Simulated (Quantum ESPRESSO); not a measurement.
**GaP (F-43m): modes at Γ and the response to a field**

Aim: the zone-centre modes of GaP (F-43m).

Program: Quantum ESPRESSO 7.5. Level of theory: DFT PBE, scalar-relativistic, plane waves, GBRV ultrasoft pseudopotentials. Results are calculated unless marked as measured.

The experiments to compare with:

“Temperature dependence of the optical phonon reflection band in GaP” (2021, arxiv:2105.06662) quotes from earlier work for GaP, zinc blende (literature value (Ref. 21), 300 K): Raman mode (TO at Gamma) 367.3 cm⁻¹; infrared mode (TO at Gamma) 366.3 ± 0.3 cm⁻¹.

### 1. Set-up

The structure is cubic, space group F-43m (No. 216). Conventional cell: a = 5.451 Å, b = 5.451 Å, c = 5.451 Å, α = 90.00°, β = 90.00°, γ = 90.00°. Nearest to Ga lie 4 P at 2.36 Å. P has 4 Ga at 2.36 Å nearest. Farther neighbours are not listed.

Structure file:

```
CELL_PARAMETERS angstrom
-2.72525 0.00000 2.72525
0.00000 2.72525 2.72525
-2.72525 2.72525 0.00000
ATOMIC_POSITIONS crystal
Ga 0.00000 0.00000 0.00000
P 0.25000 0.25000 0.25000
```

### 2. A probe with smearing

Before anything dear is run, a loose run with smearing shows whether this is a metal and how far the cell is from rest.

File probe.in:

```
&CONTROL
  calculation = 'scf'
  prefix      = 'x'
  outdir      = './tmp'
  pseudo_dir  = './pseudo'
  tprnfor     = .true.
  tstress     = .true.
  verbosity   = 'high'
/
&SYSTEM
  ibrav       = 2
  celldm(1)   = 10.29995224
  nat         = 2
  ntyp        = 2
  ecutwfc     = 55.0
  ecutrho     = 440.0
  occupations = 'smearing'
  smearing    = 'gaussian'
  degauss     = 0.01
/
&ELECTRONS
  conv_thr         = 1.0d-07
  mixing_beta      = 0.7
  electron_maxstep = 100
/
ATOMIC_SPECIES
 Ga     69.7230  Ga.upf
 P      30.9738  P.upf
ATOMIC_POSITIONS crystal
 Ga     0.000000000   0.000000000   0.000000000
 P      0.250000000   0.250000000   0.250000000
K_POINTS automatic
 6 6 6 0 0 0
```

Launch:

```
> OMP_NUM_THREADS=1 mpirun -n 4 pw.x -nk 4 -in probe.in > probe.out
```

The program printed:

```text
[banners, grids, parts of the stress and lines that vanish by symmetry left out]
Program PWSCF v.7.5
     bravais-lattice index     =            2
     lattice parameter (alat)  =      10.3000  a.u.
[...]
kinetic-energy cutoff     =      55.0000  Ry
     charge density cutoff     =     440.0000  Ry
     scf convergence threshold =      1.0E-07
[...]
Exchange-correlation=  SLA  PW   PBX  PBC
                           (   1   4   3   4   0   0   0)
[...]
24 Sym. Ops. (no inversion) found
[...]
(     0          1          0      )
                  (     0          0          1      )
[...]
(  0.0000000  1.0000000  0.0000000 )
                  (  0.0000000  0.0000000  1.0000000 )
[...]
(     1          0         -1      )
                  (     0          0         -1      )
[...]
(  0.0000000  1.0000000  0.0000000 )
[...]
(    -1          0          1      )
                  (    -1          0          0      )
[...]
(  0.0000000  0.0000000  1.0000000 )
                  (  0.0000000 -1.0000000  0.0000000 )
[...]
number of k points=    16  Gaussian smearing, width (Ry)=  0.0100
[...]
End of self-consistent calculation
[...]
the Fermi energy is     8.7759 ev
!    total energy              =    -430.92236662 Ry
[...]
convergence has been achieved in  10 iterations
[...]
atom    1 type  1   force =     0.00000000    0.00000000   -0.00000000
     atom    2 type  2   force =    -0.00000000    0.00000000   -0.00000000
[...]
Total force =     0.000000     Total SCF correction =     0.000000
[...]
total   stress  (Ry/bohr**3)                   (kbar)     P=       20.59
[...]
XML data file, charge density, pseudopotentials, collected wavefunctions

   JOB DONE.
```

Elapsed: 5.1 s, on 4 MPI ranks of Intel Xeon Platinum 8375C at 2.90GHz (Ice Lake), shared host.

Numbers from this step:

| Item | Value |
| --- | --- |
| volume per atom | 20.24 Å³ |
| pressure | 2.059 GPa |
| gap on the k-mesh | 1.655 eV |

A gap of 1.7 eV opens on this mesh, so the crystal is taken as an insulator; the start stands at 2.1 GPa.

### 3. Relaxing the cell and atoms

The relaxation runs at a cutoff a fifth above that of the response, since stress converges more slowly with the basis than frequencies do. Forces and stress are brought to rest with tight thresholds.

File relax.in:

```
&CONTROL
  calculation   = 'vc-relax'
  prefix        = 'x'
  outdir        = './tmp'
  pseudo_dir    = './pseudo'
  tprnfor       = .true.
  tstress       = .true.
  forc_conv_thr = 2.0d-05
  etot_conv_thr = 1.0d-07
  nstep         = 40
/
&SYSTEM
  ibrav       = 2
  celldm(1)   = 10.29995224
  nat         = 2
  ntyp        = 2
  ecutwfc     = 66
  ecutrho     = 528.0
  occupations = 'fixed'
  nbnd        = 14
/
&ELECTRONS
  conv_thr         = 1.0d-11
  mixing_beta      = 0.7
  electron_maxstep = 100
/
&IONS
/
&CELL
  press_conv_thr = 0.2
/
ATOMIC_SPECIES
 Ga     69.7230  Ga.upf
 P      30.9738  P.upf
ATOMIC_POSITIONS crystal
 Ga     0.000000000   0.000000000   0.000000000
 P      0.250000000   0.250000000   0.250000000
K_POINTS automatic
 8 8 8 0 0 0
```

Launch:

```
> OMP_NUM_THREADS=1 mpirun -n 4 pw.x -nk 4 -in relax.in > relax.out
```

The program printed:

```text
[banners, grids, parts of the stress and lines that vanish by symmetry left out]
[banner, memory and clock lines left out]
Program PWSCF v.7.5

[...]
kinetic-energy cutoff     =      66.0000  Ry
     charge density cutoff     =     528.0000  Ry
     scf convergence threshold =      1.0E-11
[...]
energy convergence thresh.=      1.0E-07
     force convergence thresh. =      2.0E-05
     press convergence thresh. =      2.0E-01
     Exchange-correlation=  SLA  PW   PBX  PBC
                           (   1   4   3   4   0   0   0)
[...]
24 Sym. Ops. (no inversion) found
[...]
number of k points=    29
[...]
End of self-consistent calculation
[...]
highest occupied, lowest unoccupied level (ev):     7.7236    9.3693
!    total energy              =    -430.92396151 Ry
[...]
convergence has been achieved in  17 iterations
[...]
atom    1 type  1   force =    -0.00000000   -0.00000000    0.00000000
     atom    2 type  2   force =     0.00000000    0.00000000   -0.00000000
     Total force =     0.000000     Total SCF correction =     0.000000
[...]
total   stress  (Ry/bohr**3)                   (kbar)     P=       23.04
[...]
number of bfgs steps    =   0
[...]
CELL_PARAMETERS (alat= 10.29995224)
[...]
ATOMIC_POSITIONS (crystal)
Ga               0.0000000000       -0.0000000000       -0.0000000000
P                0.2500000000        0.2500000000        0.2500000000
[...]
New effective cutoffs (rho, wfc):  522.83   65.47
[...]
End of self-consistent calculation
[...]
highest occupied, lowest unoccupied level (ev):     7.5690    9.2080
!    total energy              =    -430.92435585 Ry
[...]
convergence has been achieved in   7 iterations
[...]
atom    1 type  1   force =     0.00000000    0.00000000    0.00000000
     atom    2 type  2   force =     0.00000000    0.00000000    0.00000000
     Total force =     0.000000     Total SCF correction =     0.000000
[...]
total   stress  (Ry/bohr**3)                   (kbar)     P=       13.09
[...]
number of bfgs steps    =   1
[...]
CELL_PARAMETERS (alat= 10.29995224)
[...]
ATOMIC_POSITIONS (crystal)
Ga               0.0000000000       -0.0000000000       -0.0000000000
P                0.2500000000        0.2500000000        0.2500000000
[...]
New effective cutoffs (rho, wfc):  518.37   64.91
[...]
End of self-consistent calculation
[...]
highest occupied, lowest unoccupied level (ev):     7.4020    9.0020
!    total energy              =    -430.92454731 Ry
[...]
convergence has been achieved in   8 iterations
[...]
atom    1 type  1   force =     0.00000000   -0.00000000    0.00000000
     atom    2 type  2   force =    -0.00000000    0.00000000   -0.00000000
     Total force =     0.000000     Total SCF correction =     0.000000
[...]
total   stress  (Ry/bohr**3)                   (kbar)     P=        2.79
[...]
number of bfgs steps    =   2
[...]
CELL_PARAMETERS (alat= 10.29995224)
[...]
ATOMIC_POSITIONS (crystal)
[...]
New effective cutoffs (rho, wfc):  517.16   64.76
[...]
End of self-consistent calculation
[...]
highest occupied, lowest unoccupied level (ev):     7.3568    8.9462
!    total energy              =    -430.92455692 Ry
[...]
convergence has been achieved in   8 iterations
[...]
atom    1 type  1   force =    -0.00000000   -0.00000000    0.00000000
     atom    2 type  2   force =     0.00000000    0.00000000   -0.00000000
     Total force =     0.000000     Total SCF correction =     0.000000
[...]
total   stress  (Ry/bohr**3)                   (kbar)     P=        0.09
[...]
number of bfgs steps    =   3
[...]
CELL_PARAMETERS (alat= 10.29995224)
[...]
ATOMIC_POSITIONS (crystal)
[...]
New effective cutoffs (rho, wfc):  517.12   64.75
[...]
End of self-consistent calculation
[...]
highest occupied, lowest unoccupied level (ev):     7.3553    8.9444
!    total energy              =    -430.92455693 Ry
[...]
convergence has been achieved in   5 iterations
[...]
atom    1 type  1   force =     0.00000000   -0.00000000    0.00000000
     atom    2 type  2   force =    -0.00000000    0.00000000   -0.00000000
     Total force =     0.000000     Total SCF correction =     0.000000
[...]
total   stress  (Ry/bohr**3)                   (kbar)     P=        0.00
[...]
bfgs converged in   5 scf cycles and   4 bfgs steps
[...]
End of BFGS Geometry Optimization
     Final enthalpy           =    -430.9245569266 Ry
     File ./tmp/x.bfgs deleted, as requested
[...]
CELL_PARAMETERS (alat= 10.29995224)
[...]
ATOMIC_POSITIONS (crystal)
Ga               0.0000000000        0.0000000000       -0.0000000000
P                0.2500000000        0.2500000000        0.2500000000
[...]
Final scf calculation at the relaxed structure.
[...]
kinetic-energy cutoff     =      66.0000  Ry
     charge density cutoff     =     528.0000  Ry
     scf convergence threshold =      1.0E-13
[...]
press convergence thresh. =      2.0E-01
     Exchange-correlation=  SLA  PW   PBX  PBC
                           (   1   4   3   4   0   0   0)
[...]
24 Sym. Ops. (no inversion) found
[...]
number of k points=    29
[...]
c_bands:  1 eigenvalues not converged
[...]
End of self-consistent calculation
[...]
highest occupied, lowest unoccupied level (ev):     7.3553    8.9444
!    total energy              =    -430.92466832 Ry
[...]
convergence has been achieved in  17 iterations
[...]
atom    1 type  1   force =     0.00000000    0.00000000    0.00000000
     atom    2 type  2   force =     0.00000000    0.00000000    0.00000000
     Total force =     0.000000     Total SCF correction =     0.000000
[...]
total   stress  (Ry/bohr**3)                   (kbar)     P=       -0.20
[...]
XML data file, charge density, pseudopotentials, collected wavefunctions
```

Wall time 51 s (4 MPI ranks); 3.4 min of CPU time.

Step by step:

```
step  energy less that of the first step (eV)  largest force (eV/Å)  pressure (GPa)  volume (Å³)
   1                                   0.0000                0.0000            2.30        40.48
   2                                  -0.0054                0.0000            1.31        40.96
   3                                  -0.0080                0.0000            0.28        41.49
   4                                  -0.0081                0.0000            0.01        41.63
   5                                  -0.0081                0.0000            0.00        41.64
   6                                  -0.0096                0.0000           -0.02        41.64
```

```
conventional cell, symmetrised  before  after  change
                         a (Å)   5.451  5.502  +0.9 %
                         b (Å)   5.451  5.502  +0.9 %
                         c (Å)   5.451  5.502  +0.9 %
              volume (Å³/atom)   20.24  20.82  +2.9 %
```

Final coordinates:

```xyz
2
Lattice="-2.7510 0.0000 2.7510 0.0000 2.7510 2.7510 -2.7510 2.7510 0.0000" Properties=species:S:1:pos:R:3 pbc="T T T"
Ga    0.0000    0.0000    0.0000
P    -1.3755    1.3755    1.3755
```

The last row of the table of steps is pw.x's closing run on a basis chosen anew for the final cell, so its energy can jump.

Numbers from this step:

```yaml
volume_per_atom: 20.82 Å³
pressure: -0.02 GPa
gap_on_the_k_mesh: 1.589 eV
```

The volume changes by +2.9 % from the cell with which this run began.

### 4. Self-consistent run for the response

Perturbation theory inherits every error of the wavefunctions, so the threshold is set near the limit of the arithmetic. With a gap, occupations are fixed, which also allows the response to an electric field.

File scf.in:

```
&CONTROL
  calculation = 'scf'
  prefix      = 'x'
  outdir      = './tmp'
  pseudo_dir  = './pseudo'
  tprnfor     = .true.
  tstress     = .true.
/
&SYSTEM
  ibrav       = 2
  celldm(1)   = 10.39717297
  nat         = 2
  ntyp        = 2
  ecutwfc     = 55.0
  ecutrho     = 440.0
  occupations = 'fixed'
  nbnd        = 14
/
&ELECTRONS
  conv_thr         = 1.0d-12
  mixing_beta      = 0.7
  electron_maxstep = 100
/
ATOMIC_SPECIES
 Ga     69.7230  Ga.upf
 P      30.9738  P.upf
ATOMIC_POSITIONS crystal
 Ga     0.000000000   0.000000000   0.000000000
 P      0.250000000   0.250000000   0.250000000
K_POINTS automatic
 8 8 8 0 0 0
```

Launch:

```
> OMP_NUM_THREADS=1 mpirun -n 4 pw.x -nk 4 -in scf.in > scf.out
```

The program printed:

```text
[banners, grids, parts of the stress and lines that vanish by symmetry left out]
[banner, memory and clock lines left out]
Program PWSCF v.7.5

[...]
kinetic-energy cutoff     =      55.0000  Ry
     charge density cutoff     =     440.0000  Ry
     scf convergence threshold =      1.0E-12
[...]
Exchange-correlation=  SLA  PW   PBX  PBC
                           (   1   4   3   4   0   0   0)
[...]
24 Sym. Ops. (no inversion) found
[...]
number of k points=    29
[...]
End of self-consistent calculation
[...]
highest occupied, lowest unoccupied level (ev):     7.3552    8.9444
!    total energy              =    -430.92407959 Ry
[...]
convergence has been achieved in  15 iterations
[...]
atom    1 type  1   force =     0.00000000   -0.00000000    0.00000000
     atom    2 type  2   force =     0.00000000    0.00000000    0.00000000
     Total force =     0.000000     Total SCF correction =     0.000000
[...]
total   stress  (Ry/bohr**3)                   (kbar)     P=        1.59
[...]
XML data file, charge density, pseudopotentials, collected wavefunctions
```

Run time: 8.2 s. Hardware: 4 MPI ranks.

Numbers from this step:

| Item | Value |
| --- | --- |
| pressure | 0.159 GPa |

The cell stands at 0.16 GPa, close enough for phonons.

(Continued in part 2 of 5.)

[Host names and launcher messages were left out of these logs when they were recorded.]

[Logs are printed without paths, hosts, clocks, repeated set-up lines and the standing remarks that a program may print on its own settings, such as how far it seeks lower states.]

[Hosts, paths, dates, database ids (printed as entryN), source tags and the programs' standing remarks are cut or masked in the printed files.]
